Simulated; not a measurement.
17O NMR of the central transition in Lu₆WO₁₂

Cell: a computed structure from the Materials Project (it need not be an observed phase).

```yaml
crystal:
  lattice:
    - [4.76398, 2.75048, 3.01736]
    - [-4.76398, 2.75048, 3.01736]
    - [0.00000, -5.50097, 3.01736]
  atoms:
    - { symbol: Lu, position: [0.68001, 0.38931, 0.85608] }
    - { symbol: Lu, position: [0.14392, 0.31999, 0.61069] }
    - { symbol: Lu, position: [0.38931, 0.85608, 0.68001] }
    - { symbol: Lu, position: [0.61069, 0.14392, 0.31999] }
    - { symbol: Lu, position: [0.85608, 0.68001, 0.38931] }
    - { symbol: Lu, position: [0.31999, 0.61069, 0.14392] }
    - { symbol: W, position: [0.00000, 0.00000, 0.00000] }
    - { symbol: O, position: [0.08258, 0.30074, 0.96372] }
    - { symbol: O, position: [0.69926, 0.03628, 0.91742] }
    - { symbol: O, position: [0.41098, 0.57269, 0.82258] }
    - { symbol: O, position: [0.03628, 0.91742, 0.69926] }
    - { symbol: O, position: [0.42731, 0.17742, 0.58902] }
    - { symbol: O, position: [0.82258, 0.41098, 0.57269] }
    - { symbol: O, position: [0.17742, 0.58902, 0.42731] }
    - { symbol: O, position: [0.57269, 0.82258, 0.41098] }
    - { symbol: O, position: [0.96372, 0.08258, 0.30074] }
    - { symbol: O, position: [0.58902, 0.42731, 0.17742] }
    - { symbol: O, position: [0.30074, 0.96372, 0.08258] }
    - { symbol: O, position: [0.91742, 0.69926, 0.03628] }
```

Atoms are numbered from 1 in the order listed; like atoms form one site, named after its first atom.

All values are calculated (DFT, PBE, plane waves and PAW, scalar-relativistic, 420 eV cutoff, Γ-centred 4×4×4 k-points, Fermi–Dirac smearing 0.02 eV), not measured.

17O has I = 5/2 and Q = -25.58 mb (Pyykkö 2018); at 18.8 T its Larmor frequency is ν₀ = 108.6 MHz. Only the quadrupole interaction is simulated: positions count from each site's isotropic chemical shift, and J coupling is left out, as are shift anisotropy and dipolar coupling, which fast spinning averages.

Task: What does the 17O spectrum (fast magic-angle spinning) show for each site?

Result: 

```json
{"site": "O8", "first shell": "1 W at 1.94 Å, 2 Lu at 2.28–2.32 Å; also 1 Lu at 2.68 Å", "C_Q (MHz)": "0.594", "η": "0.73", "P_Q (MHz)": "0.645", "δ_QIS (ppm)": "-0.212", "breadth (kHz)": "0.0527"}
{"site": "O10", "first shell": "4 Lu at 2.12–2.22 Å", "C_Q (MHz)": "-1.33", "η": "0.93", "P_Q (MHz)": "1.50", "δ_QIS (ppm)": "-1.15", "breadth (kHz)": "0.278"}
```

δ_QIS = −(ν_Q²/30ν₀²)[I(I+1) − 3/4](1 + η²/3) × 10⁶ ppm with ν_Q = 3|C_Q|/[2I(2I−1)]; it falls as 1/B₀² in ppm, and the breadth as 1/B₀ in kHz.

At this cell the PBE pressure is 9 GPa, so with PBE the cell would grow if it were relaxed. The entry's cell may itself be off. Without spin–orbit coupling the gradients at and beside Lu and W can be off by some per cent, at some sites by more.

Hardware: 1 thread of Intel Xeon Platinum 8259CL CPU @ 2.50GHz (Skylake/Cascade Lake) (x86_64; 32 cores open to the job, memory cap 2.5 GiB, no GPU), a shared host with a load of 0.6 a core. Wall time 65 s, CPU time 65 s, peak memory 0.87 GiB.
